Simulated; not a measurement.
**Al$_{2}$Ru at several levels of theory**

One geometry, relaxed with PBE, and single points on it; plane waves with PAW potentials, scalar-relativistic unless the row names spin-orbit coupling. No spin polarisation. Meshes are on the primitive cell of 3 atoms. Gaps are the least over mesh and band path; pressure is positive in compression. Smearing is Gaussian, 0.10 eV.

Space group I4/mmm (No. 139). a = 3.150 Å, b = 3.150 Å, c = 8.474 Å, α = 90.00°, β = 90.00°, γ = 90.00°
| atom | site | symmetry | x | y | z |
| --- | --- | --- | --- | --- | --- |
| Al | 4e | 4mm | 0.5000 | 0.5000 | 0.1594 |
| Ru | 2a | 4/mmm | 0.0000 | 0.0000 | 0.0000 |

```json
{"level": "PBE", "cutoff (eV)": "420", "k mesh": "18×18×18", "gap (eV)": "0", "pressure (GPa)": "0.0", "rough cost with bands (core-min)": "1.2"}
{"level": "r2SCAN", "cutoff (eV)": "500", "k mesh": "18×18×18", "gap (eV)": "0", "pressure (GPa)": "-3.8", "rough cost with bands (core-min)": "2.4"}
{"level": "PBE with spin-orbit coupling", "cutoff (eV)": "420", "k mesh": "18×18×18", "gap (eV)": "0", "pressure (GPa)": "0.0", "rough cost with bands (core-min)": "2.7"}
{"level": "LDA", "cutoff (eV)": "420", "k mesh": "18×18×18", "gap (eV)": "0", "pressure (GPa)": "-8.2", "rough cost with bands (core-min)": "1.2"}
```

Hardware used for the timed runs behind this: one thread of Arm Neoverse V2. The hosts were shared, and the program was a development build.
